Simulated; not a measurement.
A plane-wave DFT run (scalar-relativistic PAW potentials unless the input names others): input and command.

```yaml
crystal:
  lattice:
    - [0.0, 2.7538567194, 2.7538567194]
    - [2.7538567194, 0.0, 2.7538567194]
    - [2.7538567194, 2.7538567194, 0.0]
  atoms:
    - { symbol: Al, position: [0.0, 0.0, 0.0] }
    - { symbol: P, position: [0.25, 0.25, 0.25] }
basis:
  ecutwfc: 420
kpoints:
  mp_grid: { grid: [8, 8, 8] }
hamiltonian:
  xc: pbe
  pseudopotentials: { kind: nc }
scf:
  occupations: { method: gaussian, width: 0.02 }
  max_iter: 75
output:
  forces: true
  eigenvalues: true
  stress: true
magnetization:
  spin_polarized: true
  spin_orbit: true
```

```bash
dft run input.yaml --threads 1 --pin off --max-ram 2560MiB --backend cpu --events-out ev --progress --plain --runs-dir out
```

Question: What is wrong with this input?

Answer: The program refuses it, because of spin-orbit coupling on scalar files and without noncollinear: true (magnetization: not typed → {"spin_polarized": true, "spin_orbit": true}; hamiltonian.pseudopotentials: not typed → {"kind": "nc"}). Without those keys it is accepted.

Abridged log:
```
Error: 2 input errors — fix all and re-run
  1. inconsistent input (magnetization.spin_orbit, magnetization.noncollinear): true requires noncollinear: true — spin–orbit coupling acts on 2-spinor wavefunctions; set both flags
  2. inconsistent input (magnetization.spin_orbit, hamiltonian.pseudopotentials.kind): true requires a fully-relativistic hamiltonian.pseudopotentials.kind (nc_fr or paw_fr), or kind: all_electron without datasets and paw, which then solves Dirac's equation on LAPW. paw_fr resolves this project's PAW files (source: dft) by j as it reads them
```